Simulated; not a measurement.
**How the vibrations of ScAl change with volume**

Level of theory: DFT LDA, scalar-relativistic, plane waves, PAW. Cutoff 420 eV, 12×12×12 k-points (Γ-centred), Fermi-Dirac smearing of 0.15 eV. No spin polarisation. Phonons by linear response, acoustic sum rule imposed.

Relaxed structure:
```yaml
crystal:
  lattice:
    - [3.31038, 0.00000, 0.00000]
    - [0.00000, 3.31038, 0.00000]
    - [0.00000, 0.00000, 3.31038]
  atoms:
    - { symbol: Sc, position: [0.50000, 0.50000, 0.50000] }
    - { symbol: Al, position: [0.00000, 0.00000, 0.00000] }
```

In a metal, frequencies depend on the k mesh and the smearing, soft modes most.

Cells at 0.98 and 1.02 times the equilibrium volume were relaxed in shape and atoms as far as symmetry leaves them free; γ = −d ln ν / d ln V, modes matched by rank. Linear response on a 2×2×2 q mesh; q in fractions of the reciprocal vectors.

(1) Give the frequencies (cm⁻¹) at the three volumes and the mode Grüneisen parameters.

(2) What pressures hold the two strained cells, and what bulk modulus follows?

Results:

(1)
```
                q  0.98 V    V  1.02 V     γ  degeneracy
   0.00 0.00 0.00     305  295     286  1.61           3
  0.00 0.00 -0.50     195  189     184  1.49           2
  0.00 0.00 -0.50     252  244     237  1.57           1
  0.00 0.00 -0.50     253  245     238  1.55           1
  0.00 0.00 -0.50     258  251     243  1.51           2
 0.00 -0.50 -0.50      57   54      50  2.99           2
 0.00 -0.50 -0.50     173  170     167  0.96           1
 0.00 -0.50 -0.50     276  268     260  1.44           1
 0.00 -0.50 -0.50     363  351     340  1.60           2
-0.50 -0.50 -0.50     246  238     229  1.82           3
-0.50 -0.50 -0.50     288  279     271  1.52           3
```

(2) 1.80 GPa at 0.98 V and -1.63 GPa at 1.02 V, so B = −dP/d ln V ≈ 86 GPa.

Wall times, where recorded: LDA single point (2 runs, 2 atoms), 2.6 to 3.4 s each on one thread of AMD EPYC (Zen 3); LDA cell relaxation (2 atoms), 7.9 s on one thread of Intel Xeon Platinum 8375C (Ice Lake); LDA phonon run (3 runs), 53 to 61 s each on 2 threads of virtual AMD Turin (Zen 5). Launch command of the longest: `dft run input.yaml --threads 2 --pin off --max-ram 6144MiB --backend cpu --events-out ev --progress --plain --runs-dir out`. Each time covers all that its run computed. The hosts were shared, and the program was a development build.
